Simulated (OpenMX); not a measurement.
# Ta (Im-3m) in OpenMX: notebook

Runs on Ta. Level: PBE. Tasks: single point.

Everything below comes from runs of OpenMX 3.8.5. Logs are shortened: lines on timing, memory, paths and dates and some standing lists are left out, and cuts for length are marked.

## Step 1: The structure

Symmetry: Im-3m, No. 229, cubic system. The conventional cell has a = 3.303 Å, b = 3.303 Å, c = 3.303 Å, α = 90.00°, β = 90.00°, γ = 90.00°. Ta (site symmetry m-3m) has 8 Ta at 2.86 Å as nearest neighbours.

## Step 2: Single point, PBE

The input, Ta.dat:

```
System.CurrrentDirectory             ./
System.Name                          Ta
DATA.PATH                            ./DFT_DATA13
level.of.stdout                      1
level.of.fileout                     0
Species.Number                       1
<Definition.of.Atomic.Species
  Ta  Ta7.0-s3p2d2f1         Ta_PBE13
Definition.of.Atomic.Species>

Atoms.Number                         1
Atoms.SpeciesAndCoordinates.Unit     FRAC
<Atoms.SpeciesAndCoordinates
    1  Ta    0.0000000000    0.0000000000    0.0000000000   6.500  6.500
Atoms.SpeciesAndCoordinates>

Atoms.UnitVectors.Unit               Ang
<Atoms.UnitVectors
    -1.6512800000    1.6512800000    1.6512800000
     1.6512800000   -1.6512800000    1.6512800000
     1.6512800000    1.6512800000   -1.6512800000
Atoms.UnitVectors>

scf.XcType                           GGA-PBE
scf.SpinPolarization                 off
scf.ElectronicTemperature            580.226
scf.energycutoff                     400.0
scf.maxIter                          100
scf.EigenvalueSolver                 band
scf.Kgrid                            9 9 9
scf.Mixing.Type                      rmm-diisk
scf.Init.Mixing.Weight               0.05
scf.Min.Mixing.Weight                0.001
scf.Max.Mixing.Weight                0.3
scf.Mixing.History                   25
scf.Mixing.StartPulay                8
scf.criterion                        1.0e-8
scf.stress.tensor                    on
MD.Type                              nomd
```

Potentials or basis: OpenMX 2013 PBE set, Ta7.0-s3p2d2f1, grid cutoff 400 Ry.

The run is started by

```bash
$ openmx Ta.dat -nt 1 > Ta.std
```

Ta.out:

```text
Required cutoff energy (Ryd) for 3D-grids = 400.0000
      Used cutoff energy (Ryd) for 3D-grids = 397.3257, 397.3257, 397.3257
  Num. of grids of a-, b-, and c-axes = 28, 28, 28

  Num.Grid1.    28
  Num.Grid2.    28
  Num.Grid3.    28

  Cell_Volume =    121.539840243511 (Bohr^3)
  GridVol     =      0.005536618087 (Bohr^3)
  Cell vectors (bohr) of the grid cell (gtv)
    gtv_a = -0.111445240372,  0.111445240372,  0.111445240372
    gtv_b =  0.111445240372, -0.111445240372,  0.111445240372
    gtv_c =  0.111445240372,  0.111445240372, -0.111445240372
    |gtv_a| =  0.193028818586
    |gtv_b| =  0.193028818586
    |gtv_c| =  0.193028818586

***********************************************************

***********************************************************
                  SCF history at MD= 1
***********************************************************

   SCF=   1  NormRD=  1.000000000000  Uele= -15.678673823343
   SCF=   2  NormRD=  0.414969478398  Uele= -15.696406325111
   SCF=   3  NormRD=  0.386418419528  Uele= -15.715028072049
   SCF=   4  NormRD=  0.254871520372  Uele= -15.799605273934
   SCF=   5  NormRD=  0.170265495827  Uele= -15.848565097577
   SCF=   6  NormRD=  0.115307340920  Uele= -15.876683841978
   SCF=   7  NormRD=  0.079006987538  Uele= -15.892778676200
   SCF=   8  NormRD=  0.054620199437  Uele= -15.901985337612
   SCF=   9  NormRD=  0.002486601738  Uele= -15.915046092607
   SCF=  10  NormRD=  0.000184000111  Uele= -15.914489336368
   SCF=  11  NormRD=  0.000007810477  Uele= -15.914489512397
   SCF=  12  NormRD=  0.000001743995  Uele= -15.914487261850
   SCF=  13  NormRD=  0.000000047774  Uele= -15.914486731970
   SCF=  14  NormRD=  0.000000003579  Uele= -15.914486758677
   SCF=  15  NormRD=  0.000000000407  Uele= -15.914486760354

***********************************************************
        Total energy (Hartree) at MD = 1
***********************************************************

  Uele.        -15.914486760354

  Ukin.         17.949213873062
  UH0.        -959.362653118936
  UH1.           0.005035732918
  Una.         -26.268591327132
  Unl.           3.089868800571
  Uxc0.         -9.497501201290
  Uxc1.         -9.497501201290
  Ucore.       914.728871845809
  Uhub.          0.000000000000
  Ucs.           0.000000000000
  Uzs.           0.000000000000
  Uzo.           0.000000000000
  Uef.           0.000000000000
  UvdW           0.000000000000
  Utot.        -68.853256596288

  Note:

  Utot = Ukin+UH0+UH1+Una+Unl+Uxc0+Uxc1+Ucore+Uhub+Ucs+Uzs+Uzo+Uef+UvdW

  Uene:   band energy
  Ukin:   kinetic energy
  UH0:    electric part of screened Coulomb energy
[... 51 lines left out ...]
    5   -0.33760520040977  -0.33760520040977
    6   -0.32030322752533  -0.32030322752533
    7   -0.22732451535087  -0.22732451535087
    8   -0.11414600651156  -0.11414600651156
    9   -0.02158412098268  -0.02158412098268
   10    0.11777791612006   0.11777791612006
   11    0.14134593525564   0.14134593525564
   12    0.23564515541662   0.23564515541662
   13    0.47472386602800   0.47472386602800
   [... 13 higher levels ...]

   [... 362 further k-points ...]

   kloop=364
   k1=   0.00000 k2=  -0.00000 k3=   0.00000

    1   -2.69227094809014  -2.69227094809014
    2   -1.47565339180657  -1.47565339180657
    3   -1.47565335200787  -1.47565335200787
    4   -1.47550681785448  -1.47550681785448
    5   -0.52616998257322  -0.52616998257322
    6   -0.20974389630929  -0.20974389630929
    7   -0.20839537017129  -0.20839537017129
    8   -0.20839530433284  -0.20839530433284
    9   -0.08724703430992  -0.08724703430992
   10   -0.08724702168224  -0.08724702168224
   11    0.27210305208908   0.27210305208908
   12    0.27219603327487   0.27219603327487
   13    0.27219608092249   0.27219608092249
   [... 13 higher levels ...]

***********************************************************
                   Mulliken populations
***********************************************************

  Total spin moment (muB)   0.000000000

                    Up spin      Down spin     Sum           Diff
      1   Ta      6.500000000  6.500000000  13.000000000   0.000000000

 Sum of MulP: up   =     6.50000 down          =     6.50000
              total=    13.00000 ideal(neutral)=    13.00000

  Decomposed Mulliken populations

    1   Ta          Up spin      Down spin     Sum           Diff
            multiple
  s           0    1.003502639  1.003502639   2.007005278   0.000000000
   sum over m      1.003502639  1.003502639   2.007005278   0.000000000
  s           1    0.379793648  0.379793648   0.759587296   0.000000000
   sum over m      0.379793648  0.379793648   0.759587296   0.000000000
  s           2   -0.009825566 -0.009825566  -0.019651132   0.000000000
   sum over m     -0.009825566 -0.009825566  -0.019651132   0.000000000
   sum over m+mul  1.373470721  1.373470721   2.746941442   0.000000000
  px          0    0.995849265  0.995849265   1.991698531   0.000000000
  py          0    0.995849265  0.995849265   1.991698530   0.000000000
  pz          0    0.995849265  0.995849265   1.991698530   0.000000000
   sum over m      2.987547795  2.987547795   5.975095591   0.000000000
  px          1    0.117641905  0.117641905   0.235283810   0.000000000
  py          1    0.117641925  0.117641925   0.235283850   0.000000000
  pz          1    0.117641808  0.117641808   0.235283615   0.000000000
   sum over m      0.352925638  0.352925638   0.705851276   0.000000000
   sum over m+mul  3.340473433  3.340473433   6.680946867   0.000000000
  d3z^2-r^2   0    0.317831231  0.317831231   0.635662462   0.000000000
  dx^2-y^2    0    0.317831273  0.317831273   0.635662546   0.000000000
  dxy         0    0.370370413  0.370370413   0.740740826   0.000000000
  dxz         0    0.370370548  0.370370548   0.740741096   0.000000000
  dyz         0    0.370370472  0.370370472   0.740740945   0.000000000
   sum over m      1.746773938  1.746773938   3.493547875   0.000000000
  d3z^2-r^2   1   -0.023111025 -0.023111025  -0.046222049   0.000000000
  dx^2-y^2    1   -0.023111131 -0.023111131  -0.046222262   0.000000000
  dxy         1   -0.016155650 -0.016155650  -0.032311301   0.000000000
  dxz         1   -0.016155675 -0.016155675  -0.032311351   0.000000000
  dyz         1   -0.016155670 -0.016155670  -0.032311341   0.000000000
   sum over m     -0.094689152 -0.094689152  -0.189378304   0.000000000
   sum over m+mul  1.652084786  1.652084786   3.304169571   0.000000000
  f5z^2-3r^2  0    0.010880976  0.010880976   0.021761953   0.000000000
  f5xz^2-xr^2 0    0.023556948  0.023556948   0.047113895   0.000000000
  f5yz^2-yr^2 0    0.023556937  0.023556937   0.047113874   0.000000000
  fzx^2-zy^2  0    0.031162524  0.031162524   0.062325049   0.000000000
  fxyz        0    0.007840554  0.007840554   0.015681109   0.000000000
  fx^3-3*xy^2 0    0.018486567  0.018486567   0.036973135   0.000000000
  f3yx^2-y^3  0    0.018486553  0.018486553   0.036973106   0.000000000
   sum over m      0.133971060  0.133971060   0.267942120   0.000000000
   sum over m+mul  0.133971060  0.133971060   0.267942120   0.000000000

***********************************************************
       xyz-coordinates (Ang) and forces (Hartree/Bohr)
***********************************************************

<coordinates.forces
  1
    1    Ta     0.00000   0.00000   0.00000  -0.000000000000 -0.000000000000  0.000000000000
coordinates.forces>

***********************************************************
       Fractional coordinates of the final structure
***********************************************************

     1     Ta     0.00000000000000   0.00000000000000   0.00000000000000
```

Ta.std:

```text
*******************************************************
 Welcome to OpenMX   Ver. 3.8.5
 Copyright (C), 2002-2014, T. Ozaki
 OpenMX comes with ABSOLUTELY NO WARRANTY.
 This is free software, and you are welcome to
 redistribute it under the constitution of the GNU-GPL.
*******************************************************
[... 203 lines left out ...]
  Uzs   =       0.000000000000
  Uzo   =       0.000000000000
  Uef   =       0.000000000000
  UvdW  =       0.000000000000
  Utot  =     -68.853256596288

*******************************************************
             MD or geometry opt. at MD = 1
*******************************************************

outputting data on grids to files...

The calculation was normally finished.
```

Run time: 4 min. Hardware: 1 thread of Intel Xeon Platinum 8259CL at 2.50GHz (Skylake/Cascade Lake), shared host; peak memory 0.55 GiB.

Results:

| Property | Result |
| --- | --- |
| Free energy | -1873.6114 eV |
| Pressure | 3.6 GPa |
| Band gap on the k mesh | none (metal or under the smearing width) |

Caveat: the basis of atomic orbitals isn't converged, which shifts pressures, moduli and gaps.

## Step 3: Single point, PBE

This run uses another cell than the first one, of 18.73 Å³/atom, 1.040 times its volume.

Edit Ta.dat of step 2 so:

```diff
@@ -18,5 +18,5 @@
 <Atoms.UnitVectors
-    -1.6512800000    1.6512800000    1.6512800000
-     1.6512800000   -1.6512800000    1.6512800000
-     1.6512800000    1.6512800000   -1.6512800000
+    -1.6730098603    1.6730098603    1.6730098603
+     1.6730098603   -1.6730098603    1.6730098603
+     1.6730098603    1.6730098603   -1.6730098603
 Atoms.UnitVectors>
```

Potentials or basis: OpenMX 2013 PBE set, Ta7.0-s3p2d2f1, grid cutoff 400 Ry.

The run is started by

```bash
$ openmx Ta.dat -nt 1 > Ta.std
```

Ta.out:

```text
Required cutoff energy (Ryd) for 3D-grids = 400.0000
      Used cutoff energy (Ryd) for 3D-grids = 387.0715, 387.0715, 387.0715
  Num. of grids of a-, b-, and c-axes = 28, 28, 28

  Num.Grid1.    28
  Num.Grid2.    28
  Num.Grid3.    28

  Cell_Volume =    126.401433844143 (Bohr^3)
  GridVol     =      0.005758082810 (Bohr^3)
  Cell vectors (bohr) of the grid cell (gtv)
    gtv_a = -0.112911793291,  0.112911793291,  0.112911793291
    gtv_b =  0.112911793291, -0.112911793291,  0.112911793291
    gtv_c =  0.112911793291,  0.112911793291, -0.112911793291
    |gtv_a| =  0.195568962754
    |gtv_b| =  0.195568962754
    |gtv_c| =  0.195568962754

***********************************************************

***********************************************************
                  SCF history at MD= 1
***********************************************************

   SCF=   1  NormRD=  1.000000000000  Uele= -15.606704246423
   SCF=   2  NormRD=  0.425842554177  Uele= -15.626237143014
   SCF=   3  NormRD=  0.396352401966  Uele= -15.646958939693
   SCF=   4  NormRD=  0.261961777286  Uele= -15.739999116872
   SCF=   5  NormRD=  0.174950980403  Uele= -15.794204849070
   SCF=   6  NormRD=  0.118238162766  Uele= -15.825478377096
   SCF=   7  NormRD=  0.080802231683  Uele= -15.843410343417
   SCF=   8  NormRD=  0.055719760195  Uele= -15.853662465711
   SCF=   9  NormRD=  0.002676683605  Uele= -15.868095834765
   SCF=  10  NormRD=  0.000207680597  Uele= -15.867459748671
   SCF=  11  NormRD=  0.000020272074  Uele= -15.867468804866
   SCF=  12  NormRD=  0.000002155680  Uele= -15.867464606488
   SCF=  13  NormRD=  0.000000056603  Uele= -15.867463463609
   SCF=  14  NormRD=  0.000000006869  Uele= -15.867463446193
   SCF=  15  NormRD=  0.000000001179  Uele= -15.867463443272

***********************************************************
        Total energy (Hartree) at MD = 1
***********************************************************

  Uele.        -15.867463443272

  Ukin.         17.870633904868
  UH0.        -804.112172982051
  UH1.           0.005828645279
  Una.         -26.150020499083
  Unl.           3.088267770959
[... 96 lines left out ...]
   12    0.27360627093222   0.27360627093222
   13    0.27360632150055   0.27360632150055
   [... 13 higher levels ...]

***********************************************************
                   Mulliken populations
***********************************************************

  Total spin moment (muB)   0.000000000

                    Up spin      Down spin     Sum           Diff
      1   Ta      6.500000000  6.500000000  13.000000000   0.000000000

 Sum of MulP: up   =     6.50000 down          =     6.50000
              total=    13.00000 ideal(neutral)=    13.00000

  Decomposed Mulliken populations

    1   Ta          Up spin      Down spin     Sum           Diff
            multiple
  s           0    1.003015827  1.003015827   2.006031653   0.000000000
   sum over m      1.003015827  1.003015827   2.006031653   0.000000000
  s           1    0.389598964  0.389598964   0.779197929   0.000000000
   sum over m      0.389598964  0.389598964   0.779197929   0.000000000
  s           2   -0.010558926 -0.010558926  -0.021117852   0.000000000
   sum over m     -0.010558926 -0.010558926  -0.021117852   0.000000000
   sum over m+mul  1.382055865  1.382055865   2.764111730   0.000000000
  px          0    0.996005241  0.996005241   1.992010483   0.000000000
  py          0    0.996005241  0.996005241   1.992010481   0.000000000
  pz          0    0.996005281  0.996005281   1.992010562   0.000000000
   sum over m      2.988015763  2.988015763   5.976031526   0.000000000
  px          1    0.121860583  0.121860583   0.243721166   0.000000000
  py          1    0.121860556  0.121860556   0.243721112   0.000000000
  pz          1    0.121860544  0.121860544   0.243721087   0.000000000
   sum over m      0.365581683  0.365581683   0.731163366   0.000000000
   sum over m+mul  3.353597446  3.353597446   6.707194892   0.000000000
  d3z^2-r^2   0    0.315133489  0.315133489   0.630266977   0.000000000
  dx^2-y^2    0    0.315133521  0.315133521   0.630267043   0.000000000
  dxy         0    0.366577262  0.366577262   0.733154523   0.000000000
  dxz         0    0.366577285  0.366577285   0.733154571   0.000000000
  dyz         0    0.366577286  0.366577286   0.733154572   0.000000000
   sum over m      1.729998843  1.729998843   3.459997686   0.000000000
  d3z^2-r^2   1   -0.022555113 -0.022555113  -0.045110226   0.000000000
  dx^2-y^2    1   -0.022555035 -0.022555035  -0.045110070   0.000000000
  dxy         1   -0.016206957 -0.016206957  -0.032413913   0.000000000
  dxz         1   -0.016206985 -0.016206985  -0.032413970   0.000000000
  dyz         1   -0.016206983 -0.016206983  -0.032413966   0.000000000
   sum over m     -0.093731072 -0.093731072  -0.187462144   0.000000000
   sum over m+mul  1.636267771  1.636267771   3.272535541   0.000000000
  f5z^2-3r^2  0    0.010276475  0.010276475   0.020552950   0.000000000
  f5xz^2-xr^2 0    0.022543951  0.022543951   0.045087901   0.000000000
  f5yz^2-yr^2 0    0.022543946  0.022543946   0.045087893   0.000000000
  fzx^2-zy^2  0    0.029904398  0.029904398   0.059808796   0.000000000
  fxyz        0    0.007536244  0.007536244   0.015072488   0.000000000
  fx^3-3*xy^2 0    0.017636955  0.017636955   0.035273909   0.000000000
  f3yx^2-y^3  0    0.017636950  0.017636950   0.035273900   0.000000000
   sum over m      0.128078918  0.128078918   0.256157836   0.000000000
   sum over m+mul  0.128078918  0.128078918   0.256157836   0.000000000

***********************************************************
       xyz-coordinates (Ang) and forces (Hartree/Bohr)
***********************************************************

<coordinates.forces
  1
    1    Ta     0.00000   0.00000   0.00000  -0.000000000000 -0.000000000000  0.000000000000
coordinates.forces>

***********************************************************
       Fractional coordinates of the final structure
***********************************************************

     1     Ta     0.00000000000000   0.00000000000000   0.00000000000000
```

Ta.std:

```text
*******************************************************
 Welcome to OpenMX   Ver. 3.8.5
 Copyright (C), 2002-2014, T. Ozaki
 OpenMX comes with ABSOLUTELY NO WARRANTY.
 This is free software, and you are welcome to
 redistribute it under the constitution of the GNU-GPL.
*******************************************************
[... 203 lines left out ...]
  Uzs   =       0.000000000000
  Uzo   =       0.000000000000
  Uef   =       0.000000000000
  UvdW  =       0.000000000000
  Utot  =     -68.853322363717

*******************************************************
             MD or geometry opt. at MD = 1
*******************************************************

outputting data on grids to files...

The calculation was normally finished.
```

Wall time 2.7 min (1 thread of Intel Xeon Platinum 8259CL at 2.50GHz (Skylake/Cascade Lake), shared host); peak memory 0.51 GiB.

What came out:

| Quantity | Value |
| --- | --- |
| Free energy | -1873.6109 eV |
| Pressure | -3.6 GPa |
| Band gap on the k mesh | none (metal or under the smearing width) |

Caveat: the basis of atomic orbitals isn't converged, which shifts pressures, moduli and gaps. The run has no spin-orbit coupling, so splittings on Ta are missing.

## Step 4: Single point, PBE

This run uses another cell than the first one, of 19.45 Å³/atom, 1.080 times its volume.

Edit Ta.dat of step 3 so:

```diff
@@ -18,5 +18,5 @@
 <Atoms.UnitVectors
-    -1.6730098603    1.6730098603    1.6730098603
-     1.6730098603   -1.6730098603    1.6730098603
-     1.6730098603    1.6730098603   -1.6730098603
+    -1.6941894487    1.6941894487    1.6941894487
+     1.6941894487   -1.6941894487    1.6941894487
+     1.6941894487    1.6941894487   -1.6941894487
 Atoms.UnitVectors>
```

The run is started by

```bash
$ openmx Ta.dat -nt 1 > Ta.std
```

Wall time 2.7 min (1 thread of Intel Xeon Platinum 8259CL at 2.50GHz (Skylake/Cascade Lake), shared host); peak memory 0.5 GiB.

It converged, with:

```yaml
Free_energy: -1873.5797 eV
Pressure: -10.0 GPa
Band_gap_on_the_k_mesh: none (metal or under the smearing width)
```

Levels at points of the mesh, in eV from the Fermi level:
```
           k point  band 5  band 6  band 7  band 8  band 9  band 10
(0.00, 0.00, 0.00)   -7.53    0.75    0.79    0.79    3.79     3.79
```

Caveat: the basis of atomic orbitals isn't converged, which shifts pressures, moduli and gaps.

## Step 5: The runs side by side

| cell | gap on the mesh (eV) | pressure (GPa) |
| --- | --- | --- |
| Im-3m, 18.01 Å³/atom | none | 3.6 |
| Im-3m, 18.73 Å³/atom | none | -3.6 |
| Im-3m, 19.45 Å³/atom | none | -10.0 |

Alike in all rows: task single point; level PBE; potentials or basis OpenMX 2013 PBE set, Ta7.0-s3p2d2f1, grid cutoff 400 Ry; no spin polarisation; k mesh 9 × 9 × 9; smearing fermi-dirac 0.05 eV.

Caveats: the basis of atomic orbitals isn't converged, which shifts pressures, moduli and gaps.

Absolute energies hang on the potentials; compare differences alone.
